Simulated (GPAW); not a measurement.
Here is a GPAW 26.7.0 calculation.

The input run.py:

```python
from ase.calculators.mixing import SumCalculator
from ase.eos import EquationOfState
from ase.io import Trajectory, read
from ase.units import GPa
from dftd3.ase import DFTD3
from gpaw import GPAW, PW

atoms = read('NaCl.cif')

traj = Trajectory('eos.traj', 'w')
volumes, energies = [], []
for x in [0.94, 0.96, 0.98, 1.0, 1.02, 1.04, 1.06]:
    a = atoms.copy()
    a.set_cell(atoms.cell * x**(1 / 3), scale_atoms=True)
    calc = GPAW(mode=PW(800),
                xc='revPBE',
                kpts={'size': (6, 6, 6), 'gamma': True},
                occupations={'name': 'fermi-dirac', 'width': 0.05},
                nbands=15,
                convergence={'density': 1e-05, 'energy': 1e-05},
                maxiter=150,
                txt=f'eos-{x:.2f}.txt')
    a.calc = SumCalculator([calc, DFTD3(method='revpbe', damping='d3zero')])
    energies.append(a.get_potential_energy())
    volumes.append(a.get_volume())
    p = -a.get_stress()[:3].mean() / GPa
    calc.write(f'eos-{x:.2f}.gpw')
    traj.write(a)
    print(f'{x:.2f} {volumes[-1]:10.4f} A^3 {energies[-1]:14.6f} eV {p:9.3f} GPa', flush=True)

v0, e0, B = EquationOfState(volumes, energies, eos='birchmurnaghan').fit()
print(f'V0 = {v0:.4f} A^3, E0 = {e0:.6f} eV, B0 = {B / GPa:.2f} GPa')
```

NaCl.cif

```cif
data_NaCl
_cell_length_a 3.50219000
_cell_length_b 3.50219000
_cell_length_c 3.50219000
_cell_angle_alpha 90.00000000
_cell_angle_beta 90.00000000
_cell_angle_gamma 90.00000000
_space_group_name_H-M_alt 'P1'
_space_group_name_Hall 'P 1'
_space_group_IT_number 1
loop_
_space_group_symop_operation_xyz
'x,y,z'
loop_
_atom_site_label
_atom_site_type_symbol
_atom_site_symmetry_multiplicity
_atom_site_Wyckoff_symbol
_atom_site_fract_x
_atom_site_fract_y
_atom_site_fract_z
_atom_site_occupancy
Cl1 Cl 1 a 0.5000000000 0.5000000000 0.5000000000 1
Na1 Na 1 a 0.0000000000 0.0000000000 0.0000000000 1
```

Potentials or basis: the program's PAW data sets (release 1.2.1) made for this functional, pw.

Command:

```sh
$ OMP_NUM_THREADS=1 python run.py
```

Q: Predict the bulk modulus.

A: 22 GPa (rough).

Q: Estimate the equilibrium volume.

A: 23.37 Å³/atom (rough: see the caveat).

Energy against volume, from the lowest point:
| volume (Å³/atom) | energy (meV/atom) |
| --- | --- |
| 20.189 | 34.49 |
| 20.619 | 24.80 |
| 21.048 | 16.85 |
| 21.478 | 10.51 |
| 21.907 | 5.66 |
| 22.337 | 2.19 |
| 22.766 | 0.00 |

Caveat: the minimum lies near or beyond the end of the volumes run.

Time and hardware: the revPBE+D3 equation of state behind this (2 atoms in its input) took 80 s of wall time on one thread of Arm Neoverse V1. The host was shared, so the time is rough.
